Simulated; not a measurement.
## LaAgSO, single point

We look at LaAgSO: an experimental structure (space group P4/nmm), with 8 atoms per cell. Source: COD entry 2105344; the sample's temperature and pressure aren't taken into account, and it need not be the stable phase.

All numbers below come from a development build ahead of 0.2.0, DFT, PBE, PAW, plane waves, scalar-relativistic.

The input:

```yaml
crystal:
  lattice:
    - [4.05, 0.0, 0.0]
    - [0.0, 4.05, 0.0]
    - [0.0, 0.0, 9.039]
  atoms:
    - { symbol: Ag, position: [0.0, 0.0, 0.5] }
    - { symbol: Ag, position: [0.5, 0.5, 0.5] }
    - { symbol: O, position: [0.0, 0.0, 0.0] }
    - { symbol: O, position: [0.5, 0.5, 0.0] }
    - { symbol: S, position: [0.5, 0.0, 0.6929] }
    - { symbol: S, position: [0.0, 0.5, 0.3071] }
    - { symbol: La, position: [0.5, 0.0, 0.1356] }
    - { symbol: La, position: [0.0, 0.5, 0.8644] }
hamiltonian:
  xc: pbe
  pseudopotentials: { kind: paw }
basis:
  ecutwfc: 420
kpoints:
  mp_grid: { grid: [5, 5, 3] }
scf:
  occupations: { method: fermi_dirac, width: 0.03 }
  lower_state_search: "off"
  algorithm: density_mixing
  max_iter: 50
  mixing: { algorithm: msr1, preconditioner: resta }
output:
  forces: true
  stress: true
```

Program output, abridged:

```
Pseudopotentials: kind: paw
Pseudopotential: Ag, paw, valence charge 19, recommended cutoff 420 eV (normal), Ag.paw
Pseudopotential: O, paw, valence charge 6, recommended cutoff 420 eV (normal), O.paw
Pseudopotential: S, paw, valence charge 6, recommended cutoff 420 eV (normal), S.paw
Pseudopotential: La, paw, valence charge 11, recommended cutoff 420 eV (normal), La.paw
Functional definition: PBE
Crystal: 8 atoms, lattice volume = 148.262 Å³
Basis set: ecut = 420 eV, 2887 PW (Γ), exchange–correlation on 60×60×128 points (8 copies of the dense FFT grid, shifted against one another)
Bands: 50, of which v1, the nominal top of the filled ones, is band 42 counted from 1 (41 counted from 0)
Symmetry: 16 space group operations
Space group: P4/nmm (ITA 129), of the structure as read, at distance tolerance 5.3e-5 Å
k-points: 12 of 75
Non-local potential: Ag, projectors of the file, l = 0: 3, l = 1: 2, l = 2: 2, l = 3: 1
Non-local potential: O, projectors of the file, l = 0: 2, l = 1: 2, l = 2: 1
Non-local potential: S, projectors of the file, l = 0: 2, l = 1: 2, l = 2: 2
Non-local potential: La, projectors of the file, l = 0: 3, l = 1: 2, l = 2: 2, l = 3: 3
Initial density: superposition of atomic densities (neutral atoms: chi_scale 0, normalization atom), corrected by the library's trained network
Initial wavefunctions: pseudopotential atomic-orbital guess
Functional: x = pbe(κ = 0.804, μ = 0.2195149727645171), c = pbe(β = 0.06672455060314922)
SCF iter   1: F=—  HF=-30631.282425 eV  |F-HF|=—  |Δ(HF+E_count)|=         —  Δρ=2.09e-3  dr2=2.92e-3  ethr=1.77e-3  ⟨swp⟩=7.7  Hψ=2373  notcnv=0
preconditioner: resta → Resta (q_TF=auto, 2.482 Å⁻¹)  ε∞=6.9, the Penn estimate 6.901033069329648  [insulator: Δε(μ)=1.373 eV  Ē_g=10.043 eV  σ=0.030 eV  W_gap=1.00  ℏωp=24.4 eV]
SCF iter   2: F=—  HF=-30631.286968 eV  |F-HF|=—  |Δ(HF+E_count)|=   4.54e-3  Δρ=1.18e-3  dr2=1.16e-3  ethr=3.47e-6  ⟨swp⟩=2.5  Hψ=1250  notcnv=0  defer=20
SCF iter   3: F=—  HF=-30631.287561 eV  |F-HF|=—  |Δ(HF+E_count)|=   5.93e-4  Δρ=5.81e-4  dr2=2.73e-4  ethr=1.38e-6  ⟨swp⟩=2.0  Hψ=798  notcnv=0  defer=8
automatic band count: iteration 3 solves 48 bands in place of 50: the levels show a gap, and the empty bands left out lie too high to hold charge; the band table lists the bands solved (type scf.n_extra_bands for more)
SCF iter   4: F=—  HF=-30631.287849 eV  |F-HF|=—  |Δ(HF+E_count)|=   2.88e-4  Δρ=2.26e-4  dr2=6.62e-5  ethr=3.24e-7  ⟨swp⟩=2.1  Hψ=940  notcnv=0  defer=8
SCF iter   5: F=—  HF=-30631.287839 eV  |F-HF|=—  |Δ(HF+E_count)|=   1.03e-5  Δρ=6.78e-5  dr2=9.28e-6  ethr=7.88e-8  ⟨swp⟩=2.0  Hψ=930  notcnv=0  defer=8
SCF iter   6: F=—  HF=-30631.287842 eV  |F-HF|=—  |Δ(HF+E_count)|=   3.49e-6  Δρ=4.11e-5  dr2=2.52e-6  ethr=1.11e-8  ⟨swp⟩=2.1  Hψ=823  notcnv=0  defer=8
SCF iter   7: F=—  HF=-30631.287842 eV  |F-HF|=—  |Δ(HF+E_count)|=   1.00e-7  Δρ=8.60e-6  dr2=1.95e-7  ethr=3.00e-9  ⟨swp⟩=2.0  Hψ=1036  notcnv=0  defer=8
SCF iter   8: F=-30631.287842 eV  HF=-30631.287842 eV  |F-HF|=1.86e-9  |Δ(HF+E_count)|=   3.51e-8  Δρ=1.88e-6  dr2=1.07e-8  ethr=1.19e-10  ⟨swp⟩=4.2  Hψ=2138  notcnv=0
SCF 1 converged in 8 iterations: F = -30631.287842 eV  dr2 = 1.07e-8
  greatest PAW one-centre occupation: 1.000 electrons in one spin orbital (limit 2), on the Ag atom at site 1 (counted from 0), in its partial waves of l = 0
SCF converged after 8 iterations
Free energy (F): -30631.287842 eV
Harris-Foulkes:  -30631.287842 eV  (|F-HF|=1.86e-9)
Internal energy: -30631.287842 eV  (E = F + TS)
E sigma→0 (E₀):  -30631.287842 eV
Fermi energy:    11.878352 eV
--- Per-component energies (eV) ---
  E_band       = -627.777071
  E_kinetic    = 2008.001172
  E_local      = -8705.034966  (includes V_loc(G=0)·N_el)
  E_nonlocal   = 508.384420
  E_hartree    = 3864.510606
  E_xc         = -992.786464
  E_vxc        = -1131.557817  (∫ρ·V_xc dr)
  E_paw        = -20157.430817  (= ΣΔE_a)
  E_vpaw       = -1036.600981  (= ΣTr[D̂ρ^β])
  E_aug_tail   = 0.005497  (compensation charges beyond the density's cutoff)
  E_ewald      = -7156.937291
  E_smearing   = -0.000000  (= −TS)
  E_closure    = -0.000000  (closes the sum)
  Σ components = -30631.287842   (vs F -30631.287842, Δ=0.00e0)
--- Forces (eV/Å), atoms counted from 1 ---
  atom   1  Ag    -0.00000000     0.00000000     0.00000000
  atom   2  Ag     0.00000000     0.00000000    -0.00000000
  atom   3  O     -0.00000000     0.00000000     0.00000000
  atom   4  O      0.00000000     0.00000000     0.00000000
  atom   5  S     -0.00000000     0.00000000     0.06468587
  atom   6  S      0.00000000     0.00000000    -0.06468587
  atom   7  La    -0.00000000     0.00000000     0.27102158
  atom   8  La     0.00000000     0.00000000    -0.27102158
  max |Σ_I F_I| component: 1.11e-16 eV/Å
--- Stress (GPa, compression-positive) ---
        2.811605       0.000000      -0.000000
        0.000000       2.811605       0.000000
       -0.000000       0.000000       2.119888
  P = ⅓ Tr σ = 2.5810 GPa (25.810 kbar)
```

Gaps of semilocal functionals run low against measured ones.

The run took 3.4 s on 2 threads of Arm Neoverse V1 (shared host), peak memory 0.47 GiB.
